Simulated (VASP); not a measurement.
Zr:

```
Zr
1.0
    -1.81000    1.81000    1.81000
     1.81000   -1.81000    1.81000
     1.81000    1.81000   -1.81000
Zr
1
Direct
  0.00000 0.00000 0.00000
```

This isn't the form of Zr at room conditions, which is hcp.

```yaml
Program: VASP 6.6.1
Task: relaxation of cell and atoms
Functional: PBE
Dispersion: D4
Potentials_or_basis: VASP PAW PBE potentials, release 64 (Zr_sv)
Cutoff: 600 eV
k_mesh: 10 × 10 × 10
Occupations: fermi-dirac, width 0.05 eV
Spin: no spin polarisation
```

At the start: pressure -4.7 GPa; volume 23.72 Å³/atom.

Question: Where does the relaxation end?

Answer: Over 3 steps the energy falls by 20.9 meV/atom and the volume is 22.36 Å³/atom (-5.7 %); space group Im-3m (No. 229, to 0.05 Å).

The path:
| step | energy change (eV) | largest force (eV/Å) | pressure (GPa) | volume (Å³) |
| --- | --- | --- | --- | --- |
| 1 | 0.0000 | 0.0000 | -4.67 | 23.72 |
| 2 | -0.0093 | 0.0000 | 4.14 | 21.42 |
| 3 | -0.0209 | 0.0000 | -0.03 | 22.36 |

Final structure:
```yaml
crystal:
  lattice:
    - [-1.77480, 1.77480, 1.77480]
    - [1.77480, -1.77480, 1.77480]
    - [1.77480, 1.77480, -1.77480]
  atoms:
    - { symbol: Zr, position: [0.00000, 0.00000, 0.00000] }
```

Caveat: pairwise dispersion overbinds metals, which lowers pressure and volume.

Time and hardware: the PBE+D4 cell relaxation behind this took 69 s on one MPI rank of Intel Xeon Platinum 8488C (Sapphire Rapids). The command was `mpirun -np 1 vasp_std > vasp.out`. The host was shared with other jobs, which can slow a run.
